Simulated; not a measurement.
Pressure coefficients of CsH

```
Cs H
1.0
     0.00000    3.18800    3.18800
     3.18800    0.00000    3.18800
     3.18800    3.18800    0.00000
Cs H
1 1
Direct
  0.00000 0.00000 0.00000
  0.50000 0.50000 0.50000
```

The cell is COD entry 9008622, as deposited and not checked against the literature; nothing was relaxed.

Spin–orbit coupling is left out, though it moves levels of the heavy atoms by tenths of an eV or more.

These are results of DFT, PBEsol, all-electron LAPW, scalar-relativistic, not measurements.

Sampling and basis: a Γ-centred 8×8×8 k mesh, Fermi–Dirac smearing of 0.03 eV, basis error target 0.5 meV/atom, no spin polarisation.

The cell is scaled evenly with fractional coordinates held. Semilocal gaps are too small, but their slopes carry over better.

```
V/V(cell)  P (GPa)  gap on the k mesh (eV)
   0.9400     0.04                   2.059
   0.9600    -0.17                   2.090
   0.9800    -0.35                   2.119
   0.9900    -0.44                   2.133
   1.0000    -0.52                   2.146
   1.0100    -0.60                   2.158
   1.0200    -0.68                   2.170
   1.0400    -0.82                   2.193
```

Question: From the rows at 0.9900 and 1.0100, what is the bulk modulus at the cell's volume?

Answer: B = −ΔP/Δln V = −[(-0.60) − (-0.44)]/0.02000 = 8.0 GPa. This is the modulus at -0.52 GPa, not at zero pressure.

Question: What are the gap's volume deformation potential and pressure coefficient?

Answer: dEg/dln V = (2.158 − 2.133)/0.02000 = 1.25 eV, and dEg/dP = −(dEg/dln V)/B = -156 meV/GPa: pressure narrows the gap.

Question: Predict the row at V/V(cell) = 1.0600. How far is a linear estimate of P off?

Answer: P = -0.94 GPa, gap 2.214 eV. The linear estimate P(cell) − B ln(V/V(cell)) = -0.99 GPa misses by 0.05 GPa, since the modulus falls on expansion.

Time and hardware: 9 timed runs behind this (inputs of 2 atoms) needed 2.4 to 8 s of wall time each (median 2.5 s), on one thread of Arm Neoverse V2 or Intel Xeon 6975P-C (Granite Rapids). Launch command: `dft run input.yaml --threads 1 --pin off --max-ram 3072MiB --backend cpu --events-out ev --progress --plain --runs-dir out`. The hosts were shared, so the times are rough. The program was a development build.
